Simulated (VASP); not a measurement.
# CsH (Fm-3m) in VASP: a series of runs

Aim: see how the results for CsH move with the level of theory and the settings. Levels: PBE, PBE+D3. Tasks: single point, relaxation of the atoms.

All numbers are computed with VASP 6.6.1; they aren't measurements. Logs are shortened: lines on timing, memory, paths and dates and some standing lists are left out, and cuts for length are marked.

**1. Starting point**

Symmetry: Fm-3m, No. 225, cubic system. The conventional cell has a = 6.376 Å, b = 6.376 Å, c = 6.376 Å, α = 90.00°, β = 90.00°, γ = 90.00°. Cs (site symmetry m-3m) is surrounded by 6 H at 3.19 Å. Around H (site symmetry m-3m) lie 6 Cs at 3.19 Å.

**2. Single point, PBE**

Contents of INCAR:

```
PREC = Accurate ; ENCUT = 520
EDIFF = 1E-7 ; ISMEAR = 0
SIGMA = 0.02 ; LREAL = False
LASPH = True ; NELM = 60
ALGO = Fast ; ISIF = 2
LWAVE = False ; LCHARG = False
GGA = PE ; NBANDS = 12
```

Contents of KPOINTS:

```
Automatic mesh
0
Gamma
  7 7 7
```

Contents of POSCAR:

```
CsH
1.0
    0.0000000000      3.1880000000      3.1880000000
    3.1880000000      0.0000000000      3.1880000000
    3.1880000000      3.1880000000      0.0000000000
Cs H
1 1
Cartesian
    0.0000000000      0.0000000000      0.0000000000
    3.1880000000      3.1880000000      3.1880000000
```

Potentials or basis: VASP PAW PBE potentials, release 64 (Cs_sv, H).

Launch:

```sh
$ cat potpaw_PBE.64/Cs_sv/POTCAR potpaw_PBE.64/H/POTCAR > POTCAR
$ mpirun -np 1 vasp_std > vasp.out
```

OUTCAR:

```text
PREC = Accurate
   ENCUT = 520
   EDIFF = 1E-7
   ISMEAR = 0
   LREAL = False
   LASPH = True
   NELM = 60
   ISIF = 2
   GGA = PE

 ion  position               nearest neighbor table
   1  0.000  0.000  0.000-
   2  0.500  0.500  0.500-

  LATTYP: Found a face centered cubic cell.
 ALAT       =     6.3760000000

  Lattice vectors:

 A1 = (   0.0000000000,   3.1880000000,   3.1880000000)
 A2 = (   3.1880000000,   0.0000000000,   3.1880000000)
 A3 = (   3.1880000000,   3.1880000000,   0.0000000000)

Analysis of symmetry for initial positions (statically):
=====================================================================
 Subroutine PRICEL returns:
 Original cell was already a primitive cell.

 Routine SETGRP: Setting up the symmetry group for a
 face centered cubic supercell.

 Subroutine GETGRP returns: Found 48 space group operations
 (whereof 48 operations were pure point group operations)
 out of a pool of 48 trial point group operations.

The static configuration has the point symmetry O_h .

Analysis of symmetry for dynamics (positions and initial velocities):
=====================================================================
 Subroutine PRICEL returns:
 Original cell was already a primitive cell.

 Routine SETGRP: Setting up the symmetry group for a
 face centered cubic supercell.

 Subroutine GETGRP returns: Found 48 space group operations
 (whereof 48 operations were pure point group operations)
 out of a pool of 48 trial point group operations.

The dynamic configuration has the point symmetry O_h .

 Subroutine INISYM returns: Found 48 space group operations
 (whereof 48 operations are pure point group operations),
 and found     1 'primitive' translations

----------------------------------------------------------------------------------------

                                     Primitive cell

  volume of cell :      64.8015

  direct lattice vectors                    reciprocal lattice vectors
     0.000000000  3.188000000  3.188000000    -0.156838143  0.156838143  0.156838143
     3.188000000  0.000000000  3.188000000     0.156838143 -0.156838143  0.156838143
     3.188000000  3.188000000  0.000000000     0.156838143  0.156838143 -0.156838143

  length of vectors
     4.508512837  4.508512837  4.508512837     0.271651632  0.271651632  0.271651632

  position of ions in fractional coordinates (direct lattice)
     0.000000000  0.000000000  0.000000000
     0.500000000  0.500000000  0.500000000

  ion indices of the primitive-cell ions
   primitive index   ion index
                 1           1
                 2           2

----------------------------------------------------------------------------------------

 KPOINTS: Automatic mesh

Automatic generation of k-mesh.
 Grid dimensions read from file:
 generate k-points for:    7    7    7

 Generating k-lattice:

  Cartesian coordinates                     Fractional coordinates (reciprocal lattice)
    -0.022405449  0.022405449  0.022405449     0.142857143  0.000000000  0.000000000
     0.022405449 -0.022405449  0.022405449     0.000000000  0.142857143  0.000000000
     0.022405449  0.022405449 -0.022405449     0.000000000  0.000000000  0.142857143

  Length of vectors
     0.038807376  0.038807376  0.038807376

  Shift w.r.t. Gamma in fractional coordinates (k-lattice)
     0.000000000  0.000000000  0.000000000

 Subroutine IBZKPT returns following result:
 ===========================================

 Found     20 irreducible k-points:

 Following reciprocal coordinates:
            Coordinates               Weight
  0.000000  0.000000  0.000000      1.000000
  0.142857  0.000000  0.000000      8.000000
  0.285714  0.000000  0.000000      8.000000
  0.428571  0.000000  0.000000      8.000000
  0.142857  0.142857  0.000000      6.000000
  0.285714  0.142857  0.000000     24.000000
[... 12 lines left out ...]
 -0.428571  0.428571  0.142857     24.000000
 -0.285714  0.428571  0.142857     24.000000
   k-points           NKPTS =     20   k-points in BZ     NKDIM =     20   number of bands    NBANDS=     12
   number of dos      NEDOS =    301   number of ions     NIONS =      2
   total plane-waves  NPLWV =  46656
   dimension x,y,z NGX =    36 NGY =   36 NGZ =   36
   dimension x,y,z NGXF=    72 NGYF=   72 NGZF=   72
   ions per type =               1   1
   NGX,Y,Z   is equivalent  to a cutoff of  13.27, 13.27, 13.27 a.u.
   NGXF,Y,Z  is equivalent  to a cutoff of  26.55, 26.55, 26.55 a.u.
 SYSTEM =  unknown system
   PREC   = accura    normal or accurate (medium, high low for compatibility)
   ISTART =      0    job   : 0-new  1-cont  2-samecut
   ICHARG =      2    charge: 1-file 2-atom 10-const
   ISPIN  =      1    spin polarized calculation?
   LNONCOLLINEAR =      F non collinear calculations
   LSORBIT =      F    spin-orbit coupling
   LASPH  =      T    aspherical Exc in radial PAW
   ENCUT  =  520.0 eV  38.22 Ry    6.18 a.u.   8.38  8.38  8.38*2*pi/ulx,y,z
   NELM   =     60;   NELMIN=  2; NELMDL= -5     # of ELM steps
   EDIFF  = 0.1E-06   stopping-criterion for ELM
   LREAL  =      F    real-space projection
   EDIFFG = 0.1E-05   stopping-criterion for IOM
   NSW    =      0    number of steps for IOM
   IBRION =     -1    ionic relax: 0-MD 1-quasi-New 2-CG
   NFREE  =      0    steps in history (QN), initial steepest desc. (CG)
   ISIF   =      2    stress and relaxation
   ISYM   =      2    0-nonsym 1-usesym 2-fastsym
   POTIM  = 0.5000    time-step for ionic-motion
   TEBEG  =    0.0;   TEEND  =   0.0 temperature during run
   PSTRESS=    0.0 pullay stress
   NELECT =      10.0000    total number of electrons
   NUPDOWN=      -1.0000    fix difference up-down
   EMIN   =  10.00;   EMAX   =-10.00  energy-range for DOS
   EFERMI =   0.00;   METHOD = LEGACY
   ISMEAR =     0;   SIGMA  =   0.02  broadening in eV -4-tet -1-fermi 0-gaus
   EFERMI_NEDOS =   21; number of points for ismear=-14 and -15
   IALGO  =     68    algorithm
   IMIX   =      4    mixing-type and parameters
     AMIX     =   0.40;   BMIX     =  1.00
     AMIX_MAG =   1.60;   BMIX_MAG =  1.00
  volume/ion in A,a.u.               =      32.40       218.65
  Fermi-wavevector in a.u.,A,eV,Ry     =   0.878105  1.659378 10.491026  0.771069
  Thomas-Fermi vector in A             =   1.998146
   LORBIT       =      0    0 simple, 1 ext, 2 COOP (PROOUT), +10 PAW based schemes
   GGA     = PE    functional components
   LHFCALC =     F    Hartree Fock is set to
   AEXX    =    0.0000 exact exchange contribution
   IVDW    =     0    specifies the selected vdW correction
   LEPSILON=     F    determine dielectric tensor
   LRPA    =     F    only Hartree local field effects (RPA)
 non-spin polarized calculation
 RMM-DIIS sequential band-by-band and
 Gauss-broadening in eV      SIGMA  =   0.02
  energy-cutoff  :      520.00
  volume of cell :       64.80
 maximum number of plane-waves:      1807
 NGX is ok and might be reduce to    36
   NGX = 17   NGY = 17   NGZ = 17

 number of electron      10.0000000 magnetization

 number of electron       9.9999999 magnetization

 Free energy of the ion-electron system (eV)
  ---------------------------------------------------
  ext. energy  EPLUGINS =         0.00000000
  ---------------------------------------------------
  free energy    TOTEN  =        -4.54963305 eV

  energy without entropy =       -4.54963305  energy(sigma->0) =       -4.54963305

 E-fermi :   0.1737     XC(G=0):  -7.2099

 val. band max:        0.0024074993   @ k =   0.4286   0.0000   0.0000
 cond. band min:       2.5637350470   @ k =   0.4286   0.0000   0.0000
 fundamental gap:      2.5613275477
 Fermi energy:         0.1737082119

 k-point     1 :       0.0000    0.0000    0.0000
  band No.  band energies     occupation
      1     -21.3246      2.00000
      2      -7.7877      2.00000
      3      -7.7877      2.00000
      4      -7.7877      2.00000
      5      -1.5927      2.00000
      6       5.3355      0.00000
      7       5.3355      0.00000
      8       5.3355      0.00000
      9       5.9899      0.00000
     10       7.0877      0.00000
     11       7.0877      0.00000
     12       9.1380      0.00000

 k-point     2 :       0.1429    0.0000    0.0000
  band No.  band energies     occupation
      1     -21.3102      2.00000
      2      -7.9643      2.00000
      3      -7.8054      2.00000
      4      -7.8054      2.00000
      5      -1.2918      2.00000
      6       4.7015      0.00000
      7       5.4682      0.00000
      8       5.4682      0.00000
      9       5.8427      0.00000
     10       6.7287      0.00000
     11       6.7287      0.00000
     12       9.9464      0.00000

 k-point     3 :       0.2857    0.0000    0.0000
  band No.  band energies     occupation
      1     -21.2778      2.00000
      2      -8.3215      2.00000
      3      -7.8445      2.00000
      4      -7.8445      2.00000
      5      -0.6127      2.00000
      6       3.4639      0.00000
      7       5.2748      0.00000
      8       5.2748      0.00000
      9       6.2356      0.00000
     10       7.0622      0.00000
     11       7.0622      0.00000
     12      11.7095      0.00000
[... 226 lines left out ...]
 k-point    19 :      -0.4286    0.4286    0.1429
  band No.  band energies     occupation
      1     -21.2270      2.00000
      2      -8.4145      2.00000
      3      -8.1292      2.00000
      4      -8.0543      2.00000
      5      -0.7389      2.00000
      6       3.7177      0.00000
      7       4.8003      0.00000
      8       6.1809      0.00000
      9       7.9784      0.00000
     10       8.2416      0.00000
     11       8.9796      0.00000
     12       9.8854      0.00000

 k-point    20 :      -0.2857    0.4286    0.1429
  band No.  band energies     occupation
      1     -21.2247      2.00000
      2      -8.3128      2.00000
      3      -8.2883      2.00000
      4      -8.0408      2.00000
      5      -0.5772      2.00000
      6       3.9079      0.00000
      7       4.5964      0.00000
      8       5.6606      0.00000
      9       7.8623      0.00000
     10       8.2760      0.00000
     11       8.7964      0.00000
     12       9.9540      0.00000

------------------------ aborting loop because EDIFF is reached ----------------------------------------

  FORCE on cell =-STRESS in cart. coord.  units (eV):
  Direction    XX          YY          ZZ          XY          YZ          ZX
  --------------------------------------------------------------------------------------
  -------------------------------------------------------------------------------------
  Total        0.1122102      0.1122102      0.1122102     -0.0000000      0.0000000     -0.0000000
  in kB        2.7743293      2.7743293      2.7743293     -0.0000000      0.0000000     -0.0000000
  external PRESSURE =       2.7743293 kB  Pullay stress =       0.0000000 kB

 VOLUME and BASIS-vectors are now :
 -----------------------------------------------------------------------------
  energy-cutoff  :      520.00
  volume of cell :       64.80
      direct lattice vectors                 reciprocal lattice vectors
     0.000000000  3.188000000  3.188000000    -0.156838143  0.156838143  0.156838143
     3.188000000  0.000000000  3.188000000     0.156838143 -0.156838143  0.156838143
     3.188000000  3.188000000  0.000000000     0.156838143  0.156838143 -0.156838143

 POSITION                                       TOTAL-FORCE (eV/Angst)
 -----------------------------------------------------------------------------------
      0.00000      0.00000      0.00000        -0.000000      0.000000      0.000000
      3.18800      3.18800      3.18800         0.000000     -0.000000     -0.000000
 -----------------------------------------------------------------------------------
    total drift:                               -0.000000      0.000000      0.000000

  FREE ENERGIE OF THE ION-ELECTRON SYSTEM (eV)
  ---------------------------------------------------
  free  energy   TOTEN  =        -4.5496330479 eV

  energy  without entropy=       -4.5496330479  energy(sigma->0) =       -4.54963305
```

Wall time 25 s (1 thread of AMD EPYC 7R43 (Zen 3), shared host); peak memory 0.16 GiB.

Results:

* Free energy: -4.5496 eV
* Pressure: 0.3 GPa
* Band gap on the k mesh: 2.56 eV, direct

Caveat: spin-orbit coupling is left out, which moves the levels of the heavy elements; an odd mesh through Γ misses points on the zone boundary, where band edges often lie. Expect the measured gap to be larger: semilocal functionals such as PBE lack the derivative discontinuity.

[end of part 1 of 2]
